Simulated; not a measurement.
NbAgO3 under changes of volume

One of the cells (13.032 Å³/atom); the others are scaled copies at fixed shape and fractional positions:

```
Ag Nb O
1.0
     4.02399    0.00000    0.00000
     0.00000    4.02399    0.00000
     0.00000    0.00000    4.02399
Ag Nb O
1 1 3
Direct
  0.50000 0.50000 0.50000
  0.00000 0.00000 0.00000
  0.00000 0.00000 0.50000
  0.00000 0.50000 0.00000
  0.50000 0.00000 0.00000
```

The cell comes from a database or a generator and needn't be the stable form of this composition.

```yaml
Program: an electronic-structure code
Functional: PBEsol
Potentials_or_basis: all-electron LAPW, scalar-relativistic
Cutoff: 386 eV (chosen from the basis error)
Basis_error_allowed: 0.001 eV/atom
k_mesh: 7 × 7 × 7
Occupations: fermi-dirac, width 0.05 eV
Spin: no spin polarisation
```

```csv
volume (Å³/atom),energy over the lowest point (meV/atom),pressure (GPa),gap on the mesh (eV)
12.250,0.00,1.3,1.49
12.510,1.51,-3.0,1.46
12.771,9.64,-6.9,1.43
13.032,23.65,-10.3,1.40
13.292,42.89,-13.3,1.37
13.553,66.77,-16.0,1.35
13.814,?,?,?
```

What does the run at 13.814 Å³/atom give?

Energy over the lowest point 94.78 meV/atom; pressure -18.4 GPa; gap on the mesh 1.32 eV.

Worked out: A Birch-Murnaghan fit of order 3 (a polynomial in V^(-2/3)) to the other rows has its minimum at 12.32 Å³/atom with B0 = V·E''(V) = 209 GPa and B' = 4.6. It gives 94.82 meV/atom at 13.814 Å³/atom, against the run's 94.78, and -dE/dV = -18.4 GPa, against -18.4. A straight line through the other rows of the gap, of slope -1.41 eV per unit of ln V, extrapolates to 1.32 eV, against the run's 1.32.

Energies are extrapolated to zero smearing.

Caveats: an odd mesh through Γ misses points on the zone boundary, where band edges often lie. Spin-orbit coupling on Ag, Nb is left out.

Timing: 7 timed runs behind this (PBEsol single point; inputs of 5 atoms) took 8.7 to 10 s of wall time each (median 10 s), on 4 threads of Arm Neoverse V2. Launch command: `dft run input.yaml --threads 4 --pin off --max-ram 12288MiB --backend cpu --events-out ev --progress --plain --runs-dir out`. The hosts were shared with other jobs. The program was a development build.
